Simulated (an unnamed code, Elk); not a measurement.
**Volume dependence in CdSe by APW+lo**

```yaml
crystal:
  lattice:
    - [0.00000, 3.07027, 3.07027]
    - [3.07027, 0.00000, 3.07027]
    - [3.07027, 3.07027, 0.00000]
  atoms:
    - { symbol: Cd, position: [0.00000, 0.00000, 0.00000] }
    - { symbol: Se, position: [0.25000, 0.25000, 0.25000] }
```

Atom numbers follow the list: Cd1, Se2.

Structure from Materials Project entry mp-2691 (possibly hypothetical), not relaxed further.

Method: Elk 11.2.3 with local patches, DFT, PBE, all-electron APW+lo, Dirac cores, scalar-relativistic bands.

The runs use a Γ-centred 7×7×7 k mesh, Fermi–Dirac smearing of 0.0136 eV, R·Kmax = 8 on the mean sphere radius, lmax = 10, no spin polarisation; the unnamed code's LAPW agrees with Elk's plain run of this crystal within 0.15 eV in the gap (where the two part, Elk's levels and gaps are left out).

Sphere radii are held at Cd 2.40, Se 2.22 bohr in all runs.

| run | gap on the k mesh (eV) | sphere charge Cd1 (e) | sphere charge Se2 (e) |
| --- | --- | --- | --- |
| V/V(cell) = 0.94 | 0.67 | 46.243 | 32.012 |
| V/V(cell) = 0.95 | 0.65 | 46.235 | 32.005 |
| V/V(cell) = 0.96 | 0.63 | 46.227 | 31.999 |
| V/V(cell) = 0.98 | 0.58 | 46.212 | 31.986 |
| V/V(cell) = 0.99 | 0.56 | 46.205 | 31.980 |
| V/V(cell) = 1 | 0.54 | 46.198 | 31.974 |
| V/V(cell) = 1.01 | 0.52 | 46.191 | 31.968 |
| V/V(cell) = 1.02 | 0.50 | 46.185 | 31.962 |
| V/V(cell) = 1.04 | ? | 46.172 | 31.952 |
| V/V(cell) = 1.06 | ? | 46.161 | 31.942 |

**Question.** Give the missing entry: row "V/V(cell) = 1.04", column "gap on the k mesh (eV)".

**Answer.** 0.46.

**Question.** Give the missing entry: row "V/V(cell) = 1.06", column "gap on the k mesh (eV)".

**Answer.** 0.42.

Wall times with 2 atoms in the input: unnamed code, 41 s, on one thread of Arm Neoverse processors (where recorded). The times give a sense of scale. Some hosts were shared, and the unnamed code was a development build.
